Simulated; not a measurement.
**BiF3: input, output and frames of a trajectory**

Level of theory: DFT PBEsol, scalar-relativistic, plane waves, PAW. The runs took a 420 eV cutoff, a shifted (0.5, 0.5, 0.5 steps) 2×2×2 mesh and Fermi–Dirac smearing (0.02 eV). The mesh is coarse. Spin–orbit coupling is left out, which can shift energies with elements as heavy as these. No spin polarisation.

16 atoms, starting at 1.00 times the perfect crystal's volume (space group Fm-3m, the cell as given, not relaxed at this level); Nosé–Hoover thermostat at 200 K, fixed cell; 30 steps of 8 fs. The run is short and not equilibrated. The time step is too long for these atoms, so the motion is inaccurate.

Self-consistency was reached.

Command:
```bash
dft run input.yaml --threads 4 --pin off --max-ram 5120MiB --backend cpu --events-out ev --progress --plain --runs-dir out
```

Input:
```yaml
crystal:
  lattice:
    - [5.7853, 0.0, 0.0]
    - [0.0, -5.7853, 0.0]
    - [0.0, 0.0, -5.7853]
  atoms:
    - { symbol: Bi, position: [0.0, 0.5, 0.5] }
    - { symbol: Bi, position: [0.5, 0.0, 0.5] }
    - { symbol: Bi, position: [0.5, 0.5, 0.0] }
    - { symbol: Bi, position: [0.0, 0.0, 0.0] }
    - { symbol: F, position: [0.5, 0.0, 0.0] }
    - { symbol: F, position: [0.0, 0.5, 0.0] }
    - { symbol: F, position: [0.0, 0.0, 0.5] }
    - { symbol: F, position: [0.5, 0.5, 0.5] }
    - { symbol: F, position: [0.25, 0.25, 0.25] }
    - { symbol: F, position: [0.75, 0.75, 0.25] }
    - { symbol: F, position: [0.75, 0.25, 0.75] }
    - { symbol: F, position: [0.25, 0.75, 0.75] }
    - { symbol: F, position: [0.75, 0.75, 0.75] }
    - { symbol: F, position: [0.25, 0.25, 0.75] }
    - { symbol: F, position: [0.25, 0.75, 0.25] }
    - { symbol: F, position: [0.75, 0.25, 0.25] }
basis:
  ecutwfc: 420
kpoints:
  mp_grid: { grid: [2, 2, 2], shift: [0.5, 0.5, 0.5] }
hamiltonian:
  xc: pbesol
scf:
  occupations: { method: fermi_dirac, width: 0.02 }
  lower_state_search: "off"
  convergence: { dr2_threshold: 1.0e-07 }
output:
  forces: true
  stress: true
md:
  timestep: 8.0
  n_steps: 30
  ensemble: nvt_nose_hoover
  temperature: 200.0
  initial_velocities: maxwell_boltzmann
  seed: 93997
```

Output (its end):
```
...
SCF converged after 6 iterations
Free energy (F): -58576.236485 eV
Harris-Foulkes:  -58576.236485 eV  (|F-HF|=3.38e-8)
Internal energy: -58576.236485 eV  (E = F + TS)
E sigma→0 (E₀):  -58576.236485 eV
Fermi energy:    10.504224 eV
--- Per-component energies (eV) ---
  E_band       = -432.345772
  E_kinetic    = 3684.990010
  E_local      = -10830.874687  (includes V_loc(G=0)·N_el)
  E_nonlocal   = 3156.849812
  E_hartree    = 3650.279145
  E_xc         = -1552.391970
  E_vxc        = -1802.748657  (∫ρ·V_xc dr)
  E_paw        = -44361.133863  (= ΣΔE_a)
  E_vpaw       = -1941.136237  (= ΣTr[D̂ρ^β])
  E_aug_tail   = 0.022770  (compensation charges beyond the density's cutoff)
  E_ewald      = -12324.846023
  E_core_change = 0.868321  (= ΣΔE_core)
  E_smearing   = -0.000000  (= −TS)
  E_closure    = 0.000000  (closes the sum)
  Σ components = -58576.236485   (vs F -58576.236485, Δ=0.00e0)
--- Forces (eV/Å), atoms counted from 1 ---
  atom   1  Bi     0.12900395     0.18615175    -0.32090618
  atom   2  Bi    -0.44529803    -0.19182303     0.21026223
  atom   3  Bi    -0.23112743     0.33836446    -0.28829987
  atom   4  Bi    -0.39144108    -0.43619831     0.49203571
  atom   5  F      0.39996243     0.24222963    -0.43285971
  atom   6  F     -0.36578962     0.34906743     0.02836820
  atom   7  F      0.09723858    -0.38732980    -0.04196145
  atom   8  F     -0.33833089    -0.55613076     0.80634187
  atom   9  F      0.15797404     0.13637024     0.15246508
  atom  10  F      0.44825471     0.32892325     0.23921383
  atom  11  F      0.61559294     0.77351008    -0.57530870
  atom  12  F     -0.03354152    -0.30984032     0.06630958
  atom  13  F      0.11352969    -0.02636577    -0.53569166
  atom  14  F     -0.20585534    -0.36089030     0.21897821
  atom  15  F      0.08474987    -0.49542650    -0.25654157
  atom  16  F     -0.03505520     0.40936129     0.23751794
  max |Σ_I F_I| component: 1.33e-4 eV/Å
--- Stress (GPa, compression-positive) ---
        5.940123       0.623047      -0.164656
        0.623048       7.337611       1.305129
       -0.164657       1.305128       5.941271
  P = ⅓ Tr σ = 6.4063 GPa (64.063 kbar)
--- MD trajectory: 30 steps, t = 0.0 → 240.0 fs ---
  final state: T = 302.9 K   F+E_penalty+E_count = -58576.23648512 eV   E_kin = 0.587204 eV
  conserved energy: peak-to-peak 3.649e-2 eV (2.281e-3 eV/atom) over 240.0 fs
```

Frames along the run (Å, eV/Å; dE is the potential energy from the first frame):

```xyz
16
Lattice="5.785 0.000 0.000 0.000 -5.785 0.000 0.000 0.000 -5.785" Properties=species:S:1:pos:R:3:forces:R:3 pbc="T T T" time_fs=0.00 dE_eV=0.0000 T_K=200
Bi    0.000   -2.893   -2.893    0.000    0.000    0.000
Bi    2.893    0.000   -2.893    0.000    0.000    0.000
Bi    2.893   -2.893    0.000    0.000    0.000    0.000
Bi    0.000    0.000    0.000    0.000    0.000    0.000
F     2.893    0.000    0.000    0.000    0.000    0.000
F     0.000   -2.893    0.000    0.000    0.000    0.000
F     0.000    0.000   -2.893    0.000    0.000    0.000
F     2.893   -2.893   -2.893    0.000    0.000    0.000
F     1.446   -1.446   -1.446    0.000    0.000    0.000
F     4.339   -4.339   -1.446    0.000    0.000    0.000
F     4.339   -1.446   -4.339    0.000    0.000    0.000
F     1.446   -4.339   -4.339    0.000    0.000    0.000
F     4.339   -4.339   -4.339    0.000    0.000    0.000
F     1.446   -1.446   -4.339    0.000    0.000    0.000
F     1.446   -4.339   -1.446    0.000    0.000    0.000
F     4.339   -1.446   -1.446    0.000    0.000    0.000
16
Lattice="5.785 0.000 0.000 0.000 -5.785 0.000 0.000 0.000 -5.785" Properties=species:S:1:pos:R:3:forces:R:3 pbc="T T T" time_fs=16.00 dE_eV=0.1735 T_K=116
Bi   -0.009   -2.899   -2.903    0.276   -0.144   -0.057
Bi    2.911    0.012   -2.896   -0.117    0.015   -0.139
Bi    2.879   -2.893    0.015   -0.241    0.260   -0.114
Bi   -0.016   -0.001   -0.009   -0.003   -0.150    0.018
F     2.926   -0.048    0.045   -0.118    0.231   -0.159
F     0.011   -2.850    0.022    0.056    0.048    0.015
F     0.005    0.058   -2.890    0.211   -0.349   -0.061
F     2.860   -2.939   -2.858    0.544   -0.256   -0.248
F     1.559   -1.469   -1.478   -0.545    0.188    0.093
F     4.453   -4.459   -1.447   -0.628    0.674    0.179
F     4.379   -1.408   -4.354   -0.184   -0.290    0.444
F     1.446   -4.331   -4.339   -0.015    0.050   -0.070
F     4.322   -4.362   -4.378    0.198    0.241    0.158
F     1.459   -1.412   -4.327    0.090   -0.284    0.181
F     1.422   -4.293   -1.417    0.214   -0.244    0.103
F     4.312   -1.476   -1.413    0.260    0.011   -0.344
16
Lattice="5.785 0.000 0.000 0.000 -5.785 0.000 0.000 0.000 -5.785" Properties=species:S:1:pos:R:3:forces:R:3 pbc="T T T" time_fs=40.00 dE_eV=0.0213 T_K=198
Bi   -0.017   -2.911   -2.920    0.101   -0.070   -0.174
Bi    2.936    0.032   -2.905   -0.332    0.228   -0.200
Bi    2.852   -2.886    0.035   -0.497    0.346   -0.129
Bi   -0.040   -0.005   -0.023    0.019   -0.368    0.037
F     2.952   -0.069    0.077    0.082    0.035   -0.045
F     0.043   -2.771    0.059    0.131    0.179    0.029
F     0.062    0.068   -2.898    0.112   -0.076    0.098
F     2.941   -3.075   -2.861    0.429   -0.298   -0.065
F     1.600   -1.462   -1.505   -0.369    0.015    0.063
F     4.474   -4.475   -1.406   -0.424    0.572    0.182
F     4.392   -1.419   -4.270   -0.227   -0.199    0.315
F     1.442   -4.309   -4.358    0.038   -0.036   -0.133
F     4.350   -4.343   -4.401    0.391    0.035    0.049
F     1.503   -1.430   -4.266    0.217   -0.318    0.156
F     1.436   -4.285   -1.347    0.131   -0.256    0.081
F     4.333   -1.511   -1.446    0.197    0.211   -0.265
16
Lattice="5.785 0.000 0.000 0.000 -5.785 0.000 0.000 0.000 -5.785" Properties=species:S:1:pos:R:3:forces:R:3 pbc="T T T" time_fs=56.00 dE_eV=-0.2218 T_K=332
Bi   -0.021   -2.921   -2.933   -0.268    0.010   -0.158
Bi    2.948    0.048   -2.914   -0.443    0.437   -0.092
Bi    2.827   -2.877    0.047   -0.577    0.261   -0.122
Bi   -0.056   -0.014   -0.032   -0.138   -0.378   -0.181
F     2.979   -0.073    0.089    0.324   -0.299    0.196
F     0.085   -2.690    0.089    0.117    0.327    0.057
F     0.125    0.053   -2.894   -0.064    0.327    0.211
F     3.070   -3.216   -2.880   -0.194   -0.080    0.081
F     1.562   -1.450   -1.511    0.186   -0.196    0.081
F     4.411   -4.387   -1.344    0.415   -0.143    0.302
F     4.366   -1.462   -4.157   -0.049    0.034   -0.156
F     1.445   -4.298   -4.391    0.149   -0.118   -0.082
F     4.430   -4.319   -4.407    0.392   -0.317   -0.270
F     1.566   -1.495   -4.196    0.257   -0.112    0.069
F     1.470   -4.321   -1.285   -0.037   -0.048   -0.025
F     4.382   -1.505   -1.514   -0.069    0.295    0.089
16
Lattice="5.785 0.000 0.000 0.000 -5.785 0.000 0.000 0.000 -5.785" Properties=species:S:1:pos:R:3:forces:R:3 pbc="T T T" time_fs=72.00 dE_eV=-0.3576 T_K=406
Bi   -0.027   -2.930   -2.949   -0.416   -0.036   -0.112
Bi    2.955    0.069   -2.925   -0.540    0.311   -0.009
Bi    2.794   -2.865    0.057   -0.627    0.345   -0.172
Bi   -0.074   -0.027   -0.043   -0.273   -0.459   -0.426
F     3.047   -0.114    0.125    0.387   -0.455    0.315
F     0.142   -2.567    0.128    0.061    0.243    0.163
F     0.181    0.078   -2.865   -0.031    0.430    0.133
F     3.178   -3.369   -2.891   -0.488    0.207   -0.046
F     1.547   -1.461   -1.507    0.608   -0.255    0.045
F     4.398   -4.313   -1.243    0.846   -0.479    0.278
F     4.333   -1.504   -4.061    0.243    0.064   -0.441
F     1.467   -4.302   -4.435    0.221   -0.109    0.070
F     4.560   -4.332   -4.444    0.138   -0.223   -0.211
F     1.661   -1.575   -4.114    0.117    0.093    0.159
F     1.500   -4.363   -1.225   -0.032    0.206   -0.112
F     4.424   -1.464   -1.572   -0.213    0.116    0.366
16
Lattice="5.785 0.000 0.000 0.000 -5.785 0.000 0.000 0.000 -5.785" Properties=species:S:1:pos:R:3:forces:R:3 pbc="T T T" time_fs=96.00 dE_eV=-0.5304 T_K=446
Bi   -0.045   -2.946   -2.975   -0.221   -0.325   -0.071
Bi    2.953    0.104   -2.940   -0.687   -0.616   -0.054
Bi    2.733   -2.837    0.068   -0.356    0.645   -0.242
Bi   -0.105   -0.057   -0.069    0.149   -0.661   -0.522
F     3.226   -0.268    0.246   -0.044    0.145    0.063
F     0.244   -2.358    0.227    0.236   -0.757    0.173
F     0.264    0.205   -2.789    0.152   -0.010    0.130
F     3.251   -3.528   -2.911    0.253    0.808    0.218
F     1.665   -1.534   -1.495    0.384   -0.013   -0.012
F     4.548   -4.291   -1.071   -0.150    0.344   -0.889
F     4.354   -1.558   -4.011    0.547   -0.093    0.046
F     1.550   -4.331   -4.475    0.125   -0.111    0.273
F     4.761   -4.372   -4.510   -0.480    0.525    0.771
F     1.816   -1.672   -3.956   -0.295    0.109    0.049
F     1.550   -4.371   -1.165    0.332    0.317   -0.112
F     4.443   -1.390   -1.576    0.055   -0.307    0.178
16
Lattice="5.785 0.000 0.000 0.000 -5.785 0.000 0.000 0.000 -5.785" Properties=species:S:1:pos:R:3:forces:R:3 pbc="T T T" time_fs=112.00 dE_eV=-0.5713 T_K=401
Bi   -0.060   -2.960   -2.992    0.170   -0.677    0.525
Bi    2.942    0.120   -2.951   -0.706   -0.431   -0.064
Bi    2.690   -2.812    0.072    0.288    0.383    0.090
Bi   -0.124   -0.084   -0.092    0.096   -0.114   -0.404
F     3.341   -0.354    0.338   -0.302    0.785   -0.178
F     0.339   -2.323    0.315    0.442   -0.963   -0.266
F     0.335    0.291   -2.722    0.252   -0.520    0.159
F     3.317   -3.518   -2.896    0.220    0.622    0.328
F     1.803   -1.584   -1.489   -0.231    0.528    0.087
F     4.645   -4.246   -1.071   -0.397    0.263   -0.459
F     4.445   -1.600   -3.986    0.178    0.432    0.112
F     1.623   -4.367   -4.462    0.013   -0.312    0.268
F     4.825   -4.337   -4.460   -0.401   -0.102    0.004
F     1.876   -1.713   -3.848   -0.227    0.340   -0.269
F     1.625   -4.330   -1.144    0.300   -0.024   -0.035
F     4.457   -1.382   -1.545    0.306   -0.211    0.101
16
Lattice="5.785 0.000 0.000 0.000 -5.785 0.000 0.000 0.000 -5.785" Properties=species:S:1:pos:R:3:forces:R:3 pbc="T T T" time_fs=128.00 dE_eV=-0.6633 T_K=385
Bi   -0.071   -2.981   -3.001    0.522   -0.901    1.313
Bi    2.925    0.129   -2.961   -0.601    0.079    0.093
Bi    2.653   -2.784    0.077    1.158   -0.003    0.555
Bi   -0.140   -0.111   -0.119   -0.072    0.496   -0.408
F     3.410   -0.340    0.400   -0.340    0.785   -0.386
F     0.476   -2.404    0.363   -0.103   -0.495   -0.561
F     0.432    0.306   -2.640    0.178   -0.724    0.151
F     3.402   -3.433   -2.845   -0.142    0.197    0.012
F     1.903   -1.566   -1.474   -0.610    0.841    0.095
F     4.690   -4.179   -1.122    0.075   -0.531    0.530
F     4.551   -1.582   -3.957   -0.083    1.000   -0.411
F     1.692   -4.436   -4.417   -0.072   -0.180    0.074
F     4.834   -4.317   -4.413   -0.199   -0.693   -0.665
F     1.904   -1.707   -3.781   -0.063    0.592   -0.458
F     1.728   -4.296   -1.131    0.025   -0.358   -0.061
F     4.507   -1.401   -1.502    0.325   -0.107    0.126
16
Lattice="5.785 0.000 0.000 0.000 -5.785 0.000 0.000 0.000 -5.785" Properties=species:S:1:pos:R:3:forces:R:3 pbc="T T T" time_fs=144.00 dE_eV=-0.9187 T_K=449
Bi   -0.077   -3.009   -2.996   -0.239   -0.588    0.789
Bi    2.902    0.138   -2.969   -0.034    0.069    0.581
Bi    2.633   -2.759    0.087    2.108   -0.056    0.276
Bi   -0.155   -0.130   -0.147    0.420    0.708    0.140
F     3.431   -0.235    0.407   -0.400    0.088   -0.713
F     0.583   -2.541    0.343   -1.184   -0.107   -0.216
F     0.540    0.237   -2.548   -0.247   -0.226   -0.124
F     3.467   -3.327   -2.798   -0.030    0.141   -0.361
F     1.924   -1.453   -1.445   -0.365    0.127    0.435
F     4.739   -4.177   -1.114    0.199   -0.481    0.268
F     4.647   -1.455   -3.972    0.477    0.094   -0.126
F     1.745   -4.517   -4.369   -0.434    0.557   -0.277
F     4.820   -4.373   -4.438    0.162    0.117    0.295
F     1.918   -1.633   -3.776   -0.270    0.166   -0.613
F     1.829   -4.303   -1.126   -0.056   -0.129   -0.097
F     4.590   -1.437   -1.451   -0.106   -0.480   -0.255
16
Lattice="5.785 0.000 0.000 0.000 -5.785 0.000 0.000 0.000 -5.785" Properties=species:S:1:pos:R:3:forces:R:3 pbc="T T T" time_fs=168.00 dE_eV=-0.9351 T_K=380
Bi   -0.090   -3.059   -2.974    0.095    0.316    0.281
Bi    2.871    0.153   -2.967    0.041    0.081    0.584
Bi    2.646   -2.724    0.105    0.992   -0.210    0.072
Bi   -0.165   -0.144   -0.181    0.828   -0.217    0.872
F     3.388   -0.100    0.267    0.397   -0.660   -0.069
F     0.506   -2.744    0.272    0.276    0.465   -0.019
F     0.615    0.120   -2.471   -0.488    0.599   -0.570
F     3.543   -3.159   -2.814   -0.534   -0.269   -0.443
F     1.894   -1.309   -1.307    0.189   -0.808   -0.020
F     4.820   -4.238   -1.091   -0.622    0.529   -0.854
F     4.867   -1.278   -4.012   -0.252   -0.497    0.170
F     1.717   -4.493   -4.356   -0.081    0.426    0.170
F     4.832   -4.410   -4.383   -0.189   -0.048    0.373
F     1.872   -1.514   -3.905   -0.231   -0.169   -0.225
F     1.959   -4.325   -1.149   -0.075    0.314   -0.375
F     4.666   -1.592   -1.440   -0.349    0.149    0.052
16
Lattice="5.785 0.000 0.000 0.000 -5.785 0.000 0.000 0.000 -5.785" Properties=species:S:1:pos:R:3:forces:R:3 pbc="T T T" time_fs=184.00 dE_eV=-0.8530 T_K=307
Bi   -0.097   -3.087   -2.955    0.604    0.846    0.395
Bi    2.853    0.162   -2.956   -0.379    0.193    0.340
Bi    2.672   -2.705    0.118    0.816   -0.795    0.478
Bi   -0.160   -0.153   -0.191    0.270   -0.107    0.573
F     3.403   -0.109    0.152    0.692   -0.387    0.401
F     0.455   -2.810    0.225    0.698    0.573   -0.097
F     0.590    0.125   -2.502    0.087    0.361   -0.071
F     3.523   -3.086   -2.893   -0.727   -0.215   -0.538
F     1.891   -1.328   -1.215   -0.346   -0.018   -1.120
F     4.793   -4.219   -1.187   -0.571   -0.247   -0.240
F     4.984   -1.240   -4.015   -0.785   -0.333   -0.056
F     1.674   -4.402   -4.338    0.539   -0.351    0.322
F     4.822   -4.429   -4.284   -0.539   -0.891   -0.680
F     1.804   -1.463   -4.030    0.065    0.295    0.202
F     2.028   -4.296   -1.214   -0.273    0.149   -0.357
F     4.658   -1.685   -1.437   -0.151    0.926    0.448
16
Lattice="5.785 0.000 0.000 0.000 -5.785 0.000 0.000 0.000 -5.785" Properties=species:S:1:pos:R:3:forces:R:3 pbc="T T T" time_fs=200.00 dE_eV=-1.1421 T_K=404
Bi   -0.099   -3.105   -2.934   -0.205    0.561   -0.213
Bi    2.832    0.174   -2.943   -0.110   -0.036    0.478
Bi    2.705   -2.696    0.135    0.519   -0.484    0.323
Bi   -0.151   -0.163   -0.193    0.433    0.151    0.616
F     3.493   -0.168    0.088   -0.317   -0.170    0.276
F     0.489   -2.806    0.169    0.267    0.089   -0.040
F     0.571    0.177   -2.543    0.082    0.187    0.202
F     3.424   -3.042   -3.032    0.250    0.113   -0.296
F     1.853   -1.357   -1.258   -0.117    0.014   -0.894
F     4.697   -4.227   -1.308   -0.326   -0.477    0.294
F     5.000   -1.250   -4.024   -0.689   -0.459   -0.171
F     1.694   -4.354   -4.286    0.262   -0.311   -0.311
F     4.755   -4.540   -4.262    0.094    0.157   -0.288
F     1.747   -1.383   -4.127    0.187    0.286    0.112
F     2.060   -4.249   -1.314   -0.351    0.193    0.225
F     4.632   -1.669   -1.390    0.022    0.185   -0.314
16
Lattice="5.785 0.000 0.000 0.000 -5.785 0.000 0.000 0.000 -5.785" Properties=species:S:1:pos:R:3:forces:R:3 pbc="T T T" time_fs=224.00 dE_eV=-1.2363 T_K=373
Bi   -0.107   -3.118   -2.909   -0.467    0.237   -0.298
Bi    2.802    0.186   -2.913    0.111   -0.440    0.571
Bi    2.761   -2.691    0.164    0.138    0.305   -0.073
Bi   -0.129   -0.174   -0.182    0.155   -0.089    0.586
F     3.508   -0.279    0.059   -0.691    0.121   -0.021
F     0.575   -2.785    0.088   -0.472    0.001    0.119
F     0.546    0.290   -2.560   -0.254   -0.026    0.070
F     3.358   -2.957   -3.271    0.462   -0.082    0.491
F     1.790   -1.408   -1.488    0.248   -0.200    0.056
F     4.506   -4.324   -1.413    0.320    0.121    0.299
F     4.892   -1.364   -4.078    0.275    0.065   -0.405
F     1.752   -4.345   -4.312   -0.392   -0.130   -0.696
F     4.699   -4.629   -4.288    0.521    0.712   -0.146
F     1.703   -1.220   -4.248   -0.097   -0.162   -0.105
F     2.026   -4.136   -1.395   -0.196   -0.012    0.222
F     4.614   -1.639   -1.421    0.340   -0.420   -0.670
16
Lattice="5.785 0.000 0.000 0.000 -5.785 0.000 0.000 0.000 -5.785" Properties=species:S:1:pos:R:3:forces:R:3 pbc="T T T" time_fs=240.00 dE_eV=-1.2000 T_K=303
Bi   -0.117   -3.123   -2.898    0.129    0.186   -0.321
Bi    2.785    0.189   -2.887   -0.445   -0.192    0.210
Bi    2.797   -2.685    0.181   -0.231    0.338   -0.288
Bi   -0.112   -0.182   -0.168   -0.391   -0.436    0.492
F     3.407   -0.333    0.042    0.400    0.242   -0.433
F     0.569   -2.773    0.054   -0.366    0.349    0.028
F     0.498    0.356   -2.557    0.097   -0.387   -0.042
F     3.389   -2.913   -3.356   -0.338   -0.556    0.806
F     1.788   -1.468   -1.634    0.158    0.136    0.152
F     4.427   -4.376   -1.430    0.448    0.329    0.239
F     4.851   -1.435   -4.168    0.616    0.774   -0.575
F     1.739   -4.361   -4.430   -0.034   -0.310    0.066
F     4.739   -4.577   -4.326    0.114   -0.026   -0.536
F     1.668   -1.139   -4.333   -0.206   -0.361    0.219
F     1.972   -4.065   -1.405    0.085   -0.495   -0.257
F     4.647   -1.679   -1.541   -0.035    0.409    0.238
```

Wall time of the runs with 16 atoms in the input: PBEsol single point, 3.8 s; PBEsol dynamics run, 1.8 min. They ran on 4 threads (processor not recorded). The times give a sense of scale, and aren't a controlled comparison. The program was a development build.
